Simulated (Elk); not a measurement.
An Elk run on TmAs with settings drawn from a wide range, so not all are converged; totals and levels move with the basis, and no second program has checked them. Theory: Elk 11.2.3 with local patches, DFT, AM05, all-electron APW+lo, Dirac cores, scalar-relativistic bands with second-variational spin-orbit coupling. Elk's input is in atomic units.

Command: `OMP_NUM_THREADS=1 elk`

```
tasks
  0
  110
  115
  15
  10
  21

xctype
  30

rgkmax
  6

gmaxvr
  12

lmaxapw
  12

lmaxo
  8

lmaxi
  4

nrmtscf
  1.5

nempty
  12

epspot
  1e-07

epsengy
  1e-05

maxscl
  100

swidth
  0.0005

stype
  0

lradstp
  4

mixtype
  3

hmaxvr
  4

reducebf
  0.5

spinpol
  .true.

cmagz
  .true.

tforce
  .false.

spinorb
  .true.

spincore
  .true.

sppath
  './'

avec
  0.00000000000 5.41030089261 5.41030089261
  5.41030089261 0.00000000000 5.41030089261
  5.41030089261 5.41030089261 0.00000000000

atoms
  2
  'Tm.in'
  1
  0.500000000000 0.500000000000 0.500000000000   0.000 0.000 -0.500
  'As.in'
  1
  0.000000000000 0.000000000000 0.000000000000   0.000 0.000 0.000

ngridk
  5 5 5

wplot
  120 100 1
  -0.55 0.3

plot1d
  8 30
  0.0000000000 0.0000000000 0.0000000000
  0.5000000000 0.0000000000 0.5000000000
  0.6250000000 0.2500000000 0.6250000000
  0.3750000000 0.3750000000 0.7500000000
  0.0000000000 0.0000000000 0.0000000000
  0.5000000000 0.5000000000 0.5000000000
  0.5000000000 0.2500000000 0.7500000000
  0.5000000000 0.0000000000 0.5000000000
```

Muffin-tin radii in the species files: As 2.30, Tm 2.68 bohr.

The cell is the one relaxed in the Materials Project (mp-1101), not relaxed further here; entries there can be hypothetical.

Question: What does the run give?

Answer: It refused before any iteration.
```
Error(init0): requested spin-polarised run with spin-unpolarised
 exchange-correlation functional
```

The Elk run behind this (2 atoms in its input) lasted 0.02 s of wall time on one thread (processor not recorded).
